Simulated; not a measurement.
Structure from Materials Project entry mp-1174 (possibly hypothetical), not relaxed further. The listed cell was then made from it by scaling, straining or moving an atom.

An input for MgSc: DFT, r2SCAN, all-electron PAW with datasets made for the crystal, scalar-relativistic.

```yaml
crystal:
  lattice:
    - [3.59645124, 0.0, 0.0]
    - [0.0, 3.59645124, 0.0]
    - [0.0, 0.0, 3.59645124]
  atoms:
    - { symbol: Mg, position: [0.0235935355, 0.0235935355, 0.0] }
    - { symbol: Sc, position: [0.5, 0.5, 0.5] }
kpoints:
  mp_grid: { grid: [11, 11, 11] }
scf:
  occupations: { method: fermi_dirac, width: 0.03 }
hamiltonian:
  xc: r2scan
  pseudopotentials: { kind: all_electron, datasets: crystal }
output:
  forces: true
  stress: true
  eigenvalues: true
  efg: { contact_densities: true }
```

The results part of the log:

```
SCF 1 converged in 13 iterations: F = -26254.988869 eV  dr2 = 8.94e-10
  Residual-converged pass: ⟨swp⟩=3.2  Hψ=5650  notcnv=0  max |occ|·‖R‖ = 5.2e-6 eV (tolerance 5.3e-6 eV)  dr2=9.06e-10  dr2_τ=1.96e-12  dr2_onsite=2.48e-9  max |Δocc| = 6.9e-11
  greatest PAW one-centre occupation: 1.008 electrons in one spin orbital (limit 2), on the Mg atom at site 0 (counted from 0), in its partial waves of l = 0
SCF converged after 13 iterations
Free energy (F): -26254.988869 eV
Harris-Foulkes:  -26254.988869 eV  (|F-HF|=1.15e-9)
Internal energy: -26254.981787 eV  (E = F + TS)
E sigma→0 (E₀):  -26254.985328 eV
Entropy (-TS):   -0.007083 eV (-3.541 meV/atom)
Past the cutoff: the bands carry plane waves up to 2.50 times it, of which those up to 1.5 times it add -0.001140 eV an atom, each by itself; the spheres take 0.000526 eV an atom off the energy for waves past 2.50 times it
Past the cutoffs: a stress includes 0.0117 GPa for waves and charges beyond them, in addition to the slope of what the spheres take
In the spheres:  the bands' charges fall short by 9.5e-7 e at most (sound up to 1e-3)
Fermi energy:    7.621566 eV
--- Per-component energies (eV) ---
  The terms above E_closure are by the made datasets' own strengths, without shells solved beside the bands.
--- Forces (eV/Å), atoms counted from 1 ---
  atom   1  Mg    -0.36057790    -0.36057790     0.00000000
  atom   2  Sc     0.36057744     0.36057744     0.00000000
  max |Σ_I F_I| component: 4.58e-7 eV/Å
--- Stress (GPa, compression-positive) ---
        0.202232       0.222844       0.000000
        0.222844       0.202232       0.000000
        0.000000       0.000000       0.344670
  P = ⅓ Tr σ = 0.2497 GPa (2.497 kbar)
--- PAW observables at the nuclei: V_zz in 10²¹ V/m², potentials from the cell's mean, atoms counted from 1 ---
  atom   1  Mg V_zz =    +0.022346   η = 0.9942   by run symmetry: allowed
            electrostatic potential = -1102.398000 V   contact ρ = 7788.968577 e/Å³
  atom   2  Sc V_zz =    -0.040433   η = 0.6969   by run symmetry: allowed
            electrostatic potential = -2365.751576 V   contact ρ = 48528.379474 e/Å³
--- Band table (eV; the first three rows and the last of 216) ---
  k-point 0: bands = ["-70.3811", "-44.4099", "-35.4919", "-35.4912", "-35.4900", "-21.9924", "-21.9907", "-21.9904", "1.2659", "7.5368", "7.5386", "10.2148", "10.2231", "10.2289"]
  k-point 1: bands = ["-70.3811", "-44.4094", "-35.4918", "-35.4915", "-35.4899", "-21.9974", "-21.9918", "-21.9901", "1.3769", "7.4895", "7.5837", "10.0764", "10.0894", "10.2351"]
  k-point 2: bands = ["-70.3811", "-44.4081", "-35.4925", "-35.4917", "-35.4898", "-22.0161", "-21.9903", "-21.9886", "1.7054", "7.2654", "7.7100", "9.7709", "9.7794", "10.2631"]
  k-point 215: bands = ["-70.3806", "-44.3925", "-35.4956", "-35.4949", "-35.4937", "-22.0577", "-22.0561", "-22.0559", "6.4787", "6.6639", "6.6655", "10.2521", "10.2559", "10.2791"]
```

The run behind this (2 atoms in its input) needed 49 s (wall time) on one thread (processor not recorded). The program was a development build.
